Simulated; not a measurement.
# CoPd: band structure with PBEsol

Crystal: CoPd.

```
Pd Co
1.0
     1.34593    0.77707    4.29392
    -1.34593    0.77707    4.29392
     0.00000   -1.55415    4.29392
Pd Co
1 1
Direct
  0.50000 0.50000 0.50000
  0.00000 0.00000 0.00000
```

The cell comes from a database or a generator and needn't be the stable form of this composition.

* Program: an electronic-structure code
* Task: band structure
* Functional: PBEsol
* Potentials or basis: built-in PAW
* Cutoff: 420 eV (not typed: the program's choice for these potentials)
* k mesh: 11 × 11 × 11
* Occupations: fermi-dirac, width 0.05 eV
* Spin: non-collinear spin, ferromagnetic start, spin-orbit coupling
* Starting moments: [[0.0, 0.0, 0.0], [2.0, 0.0, 0.0]] μB
* Path: [["G", "L", "B1"], ["B", "Z", "G", "X"], ["Q", "F", "P1", "Z"], ["L", "P"]]
* Points for each segment of the path: 14

The pressure is -10.1 GPa. The band gap on the k mesh is none (metal or under the smearing width), the net moment is 2.18 μB per cell and the absolute moment is 2.38 μB per cell.

Stress tensor (GPa, compression positive):
```
-10.55   0.00   0.00
  0.00 -10.54   0.00
  0.00   0.00  -9.14
```

Levels at the corners of the path, in eV from the Fermi level:
```csv
point,band 32,band 33,band 34,band 35,band 36,band 37
Γ,-1.39,-0.80,-0.80,-0.22,-0.22,0.24
L,-1.01,-0.23,-0.08,-0.01,0.91,1.90
B1,-0.90,-0.51,-0.34,0.35,0.59,4.28
B,-0.90,-0.51,-0.34,0.35,0.59,4.28
Z,-1.55,-1.55,-1.25,-1.25,-1.23,-0.61
Γ,-1.39,-0.80,-0.80,-0.22,-0.22,0.24
X,-0.94,-0.52,-0.25,0.26,0.56,4.33
Q,-0.93,-0.53,-0.25,0.26,0.56,4.33
F,-0.07,-0.07,-0.03,0.56,0.74,0.85
P1,-0.26,-0.07,0.31,0.57,0.92,1.21
Z,-1.55,-1.55,-1.25,-1.25,-1.23,-0.61
L,-1.01,-0.23,-0.08,-0.01,0.91,1.90
P,-0.26,-0.06,0.30,0.58,0.91,1.21
```

Moments on the atoms (μB; x, y, z):
```
Pd  0.28 0.00 0.00
Co  1.88 0.00 0.00
```

Run time: 110 s on 2 threads of Intel(R) Xeon(R) Platinum 8259CL CPU @ 2.50GHz (Skylake/Cascade Lake) (shared host), peak memory 0.99 GiB.

Caveat: the PAW data sets come from PBE, with cores solved anew for the run's functional, which leaves a small shift of forces and pressure; the thresholds are loose for stress.
